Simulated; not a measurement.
Here is a calculation.

The input input.yaml:

```yaml
crystal:
  lattice:
    - [3.115202, 0.0, 0.0]
    - [0.0, 3.115202, 0.0]
    - [0.0, 0.0, 3.115202]
  atoms:
    - { symbol: Rh, position: [0.0, 0.0, 0.0] }
    - { symbol: Ti, position: [0.5, 0.5, 0.5] }
hamiltonian:
  xc: revpbe
  pseudopotentials: { kind: paw }
  dispersion: d3bj
kpoints:
  mp_grid: { grid: [9, 9, 9] }
scf:
  occupations: { method: fermi_dirac, width: 0.05 }
output:
  forces: true
  stress: true
  eigenvalues: true
relax:
  f_tol: 0.01
  max_steps: 40
  cell: { stress_tol: 0.05 }
```

Potentials or basis: built-in PAW.

Command:

```console
$ dft run input.yaml --threads 2 --pin off --max-ram 5632MiB --backend cpu --events-out ev --progress --plain --runs-dir out
```

Task: Estimate the space group after relaxing (to 0.05 Å).

Result: Pm-3m (No. 221).

Task: What does it give for the relaxed volume?

Result: 14.21 Å³/atom.

Final structure:
```yaml
crystal:
  lattice:
    - [3.05192, 0.00000, 0.00000]
    - [0.00000, 3.05192, 0.00000]
    - [0.00000, 0.00000, 3.05192]
  atoms:
    - { symbol: Rh, position: [0.00000, 0.00000, 0.00000] }
    - { symbol: Ti, position: [0.50000, 0.50000, 0.50000] }
```

Caveat: pairwise dispersion overbinds metals, which lowers pressure and volume; the PAW data sets come from PBE, with cores solved anew for the run's functional, which leaves a small shift of forces and pressure.

The revPBE+D3(BJ) cell relaxation behind this (2 atoms in its input) took 3.9 s of wall time on 2 threads of Arm Neoverse V2, with a peak memory of 0.31 GiB. The host was shared, and the program was a development build.
